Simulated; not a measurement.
A 3-atom cell of HfO₂ started from a crystallographic database, relaxed with r2SCAN, was run in a PAW code under altered settings. All numbers are computed, without spin polarisation but where a row says otherwise.

```
Hf O
1.0
     0.00000    2.52918    2.52918
     2.52918    0.00000    2.52918
     2.52918    2.52918    0.00000
Hf O
1 2
Direct
  0.00000 0.00000 0.00000
  0.25000 0.25000 0.25000
  0.75000 0.75000 0.75000
```

The base run's other keys:
```yaml
kpoints:
  mp_grid: { grid: [4, 4, 4] }
hamiltonian:
  xc: hse06
scf:
  occupations: { method: fixed }
  n_extra_bands: 4
```

It takes 17 iterations with 609 plane waves at 420 eV and 8 k points, and leaves a mean stress of -0.36 GPa. The gap over this mesh is 5.409 eV. It ran on 4 threads of Arm Neoverse V1 (shared host).

Outcomes, with energy and stress as changes against the base:
```tsv
setting	outcome	ΔF (meV/atom)	Δ mean stress (GPa)	gap on the mesh (eV)	iterations	wall time
scf.exx.ecutfock_ratio: 2	converged	+0.3	0.0	5.409	17	5.3 s
PBE hybrid, exx coeff 0.3, omega 0.3 1/Å	converged	–	-0.9	5.431	17	7.9 s
PBE hybrid, exx coeff -0.2, omega 0.5 1/Å	refused	–	–	–	–	0.02 s
hamiltonian.xc: hiss	refused	–	–	–	–	2.5 s
kpoints.mp_grid.grid: [2, 2, 2]	converged	+147	+3.9	5.292	17	3.2 s
```
A dash marks a value that wasn't obtained or can't be compared. Stress is positive in compression. The base took 5.9 s.

- PBE hybrid, exx coeff 0.3, omega 0.3 1/Å. That is 30 % exact exchange, screened with ω = 0.3 1/Å, against HSE06's 25 % screened at 0.208 1/Å. The mean stress moves by -0.9 GPa and the gap on the mesh by +0.021 eV (to 5.431). Totals of different functionals aren't comparable.
- PBE hybrid, exx coeff -0.2, omega 0.5 1/Å. The input is refused before any iteration. Error: invalid value for `hamiltonian.xc.exx.coeff`: must be finite and in (0, 1]; got -0.2
- hamiltonian.xc: hiss. It is rejected at once. Error: inconsistent input (scf.exx.singularity, hamiltonian.xc): left to auto with a screened hybrid — auto would keep the own limit of the kernel of several ranges that all end (none), and with it the interaction's periodic images, which move energies and levels by what the mesh and the cell leave; type `singularity […]
- kpoints.mp_grid.grid: [2, 2, 2]. The free energy moves by +147 meV an atom, the mean stress by +3.9 GPa and the gap on the mesh by -0.117 eV (to 5.292). The mesh is too coarse.

Within 1 meV an atom, 0.1 GPa and 0.005 eV of the base stay: scf.exx.ecutfock_ratio: 2.

No spin-orbit coupling is included; it can move band edges with weight on the heavy atoms by tenths of an eV.

The stress of a hybrid is loosely converged in these runs.

The meshes of the hybrids are coarse, so their gaps aren't converged to the digits shown.
